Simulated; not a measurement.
Level of theory: DFT, PBE, scalar-relativistic, no spin polarisation; plane waves to 420 eV with PAW datasets, 4×4×4 k-mesh, Gaussian smearing of 0.05 eV. The datasets are the program's generated set soft_2.

The calculation on LaXSi, where X is one element, gave:

```yaml
Space_group: P2_13 (No. 198)
Conventional_cell: a = 6.430 Å, b = 6.430 Å, c = 6.430 Å, α = 90.00°, β = 90.00°, γ = 90.00°
Volume: 22.15 Å³/atom
Band_gap: zero (metallic)
Density_of_states_at_the_Fermi_level: 0.31 states/(eV·atom)
f_electrons_orthogonalised_atomic_orbitals: La 0.22
Formation_energy_from_the_elements_0_K_uncorrected: -0.98 eV/atom
Bulk_modulus_Birch–Murnaghan: 108 GPa
```

Sites: La on 4a, Si on 4a, X on 4a.

Q: Which element is X?
A. Ir
B. Pt
C. Os
D. Re

A: A. X is Ir, so the compound is LaIrSi.

The chain of runs began from a cell as deposited in COD, expanded in volume.

No spin–orbit coupling, a notable omission for heavy elements.

Wall times with 12 atoms in the input, where recorded: PBE relaxation (7 runs), 14 to 40 s each; PBE single point, 81 s. They ran on 4 threads of Arm Neoverse V1. The times give a sense of scale, and aren't a controlled comparison. The hosts were shared with other jobs. The program was a development build.
